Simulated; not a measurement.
**All-electron card of LaSi3Ir**

```yaml
crystal:
  lattice:
    - [-2.13900, 2.13900, 4.91500]
    - [2.13900, -2.13900, 4.91500]
    - [2.13900, 2.13900, -4.91500]
  atoms:
    - { symbol: La, position: [0.00000, 0.00000, 0.00000] }
    - { symbol: Si, position: [0.76150, 0.26150, 0.50000] }
    - { symbol: Si, position: [0.26150, 0.76150, 0.50000] }
    - { symbol: Si, position: [0.41120, 0.41120, 0.00000] }
    - { symbol: Ir, position: [0.65530, 0.65530, 0.00000] }
```

Atoms are numbered in the order listed.

The cell is COD entry 1534501, as deposited and not checked against the literature; nothing was relaxed.

Spin–orbit coupling is left out, though it moves levels of the heavy atoms by tenths of an eV or more.

Levels of theory: DFT, PBE, all-electron LAPW, scalar-relativistic; DFT, PBE, PAW with the program's default frozen-core files, scalar-relativistic.

For LAPW: a Γ-centred 10×10×10 k mesh, Fermi–Dirac smearing of 0.03 eV, basis error target 0.5 meV/atom, no spin polarisation. PAW takes a cutoff of 420 eV at this cell. The runs share mesh, smearing and spin set-up. Values come from LAPW unless marked.

| Property | Result |
| --- | --- |
| Stress xx, yy, zz (compression positive) | 2.58, 2.58, 2.12 GPa |
| Volume per atom | 17.99 Å³ |

Give the computed value. Bader charges (from the PAW run).

La1 +1.48, Si2 +0.41, Si4 -0.26, Ir5 -2.04 e.

Give the computed value. Largest force.

0.391 eV/Å on Ir5.

Band gap: what does the calculation give?

none: bands cross the Fermi level, a metal.

Pressure at this cell: what does the calculation give?

24.3 kbar.

Density of states at the Fermi level (0.2 eV bin): what does the calculation give?

1.57 states/eV per cell.

Predict this quantity. Löwdin charges (with 0.33 e of the cell spilling out of the atomic basis, so their sizes and signs hang on that basis).

La1 0.09, Si2 0.01, Si4 -0.10, Ir5 0.31 e.

Cost: of two timed runs behind this (inputs of 5 atoms), the shorter took 78 s of wall time and the longer 5.1 min, on 2 threads of Intel Xeon Platinum 8488C (Sapphire Rapids). Launch command: `dft run input.yaml --threads 2 --pin off --max-ram 6144MiB --backend cpu --events-out ev --progress --plain --runs-dir out`. The hosts were shared with other jobs. The program was a development build.
